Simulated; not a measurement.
**BaS2 under several functionals and dispersion corrections (calculated)**

Starting cell:

```xyz
6
Lattice="4.6130 -2.3721 0.0025 4.6130 2.3721 0.0025 -4.2352 0.0000 7.9595" Properties=species:S:1:pos:R:3 pbc="T T T"
Ba    3.5541   -1.7063    1.9924
Ba    1.4365    1.7063    5.9722
S     5.9985   -0.6822    0.1764
S     1.1098   -0.6822    3.8085
S    -1.0079    0.6822    7.7882
S     3.8809    0.6822    4.1562
```

Plane waves and PAW, scalar-relativistic (no spin–orbit coupling), 6×6×4 k-mesh. No spin polarisation. In the setting of the table the starting cell (space group C2/c) has 5.187 × 5.187 × 9.016 Å, angles 114.7 / 114.7 / 54.4°. Each functional was followed to zero pressure with shape and atoms relaxed, then fitted over four more volumes within ±4 % of it.

Task: Order the functionals by equilibrium volume, smallest first.
A. r2SCAN
B. revPBE + D3(BJ)
C. PBE + D4

Result: B (28.69 Å³/atom), C (28.82 Å³/atom), A (29.80 Å³/atom).

Task: What are the cells and stiffnesses?

Result: 
```csv
functional,V0 (Å³/atom),cell,B0 (GPa),B′ from the pressures,gap on the mesh,cutoff (eV)
PBE + D4,28.82,"5.178 × 5.178 × 8.970 Å, angles 114.5 / 114.5 / 54.3°",38,4.2,1.53 eV,420
r2SCAN,29.80,"5.253 × 5.253 × 9.074 Å, angles 115.0 / 115.0 / 54.2°",38,4.5,1.96 eV,500
revPBE + D3(BJ),28.69,"5.175 × 5.175 × 8.930 Å, angles 114.2 / 114.2 / 54.1°",37,4.4,1.56 eV,420
```

The volumes span 3.9 %, from revPBE + D3(BJ) to r2SCAN, while B0 hardly moves (37 to 38 GPa).

Caveats: a switch of the dispersion coefficients is near (PBE + D4); gaps at these levels are rough, and mostly too small.

Points behind the fit for revPBE + D3(BJ):

```json
{"V (Å³/atom)": "27.540", "E − Emin (meV/atom)": "5.64", "P (GPa)": "1.63"}
{"V (Å³/atom)": "28.114", "E − Emin (meV/atom)": "1.36", "P (GPa)": "0.78"}
{"V (Å³/atom)": "28.688", "E − Emin (meV/atom)": "0.00", "P (GPa)": "-0.01"}
{"V (Å³/atom)": "29.262", "E − Emin (meV/atom)": "1.26", "P (GPa)": "-0.69"}
{"V (Å³/atom)": "29.835", "E − Emin (meV/atom)": "4.89", "P (GPa)": "-1.32"}
```

Cost: 18 of the runs behind this (inputs of 6 atoms) needed 8.9 to 40 s of wall time each (median 15 s), on 4 threads of Arm Neoverse V1. Launch command: `dft run input.yaml --threads 4 --pin off --max-ram 8192MiB --backend cpu --events-out ev --progress --plain --runs-dir out`. The hosts were shared, and the program was a development build.
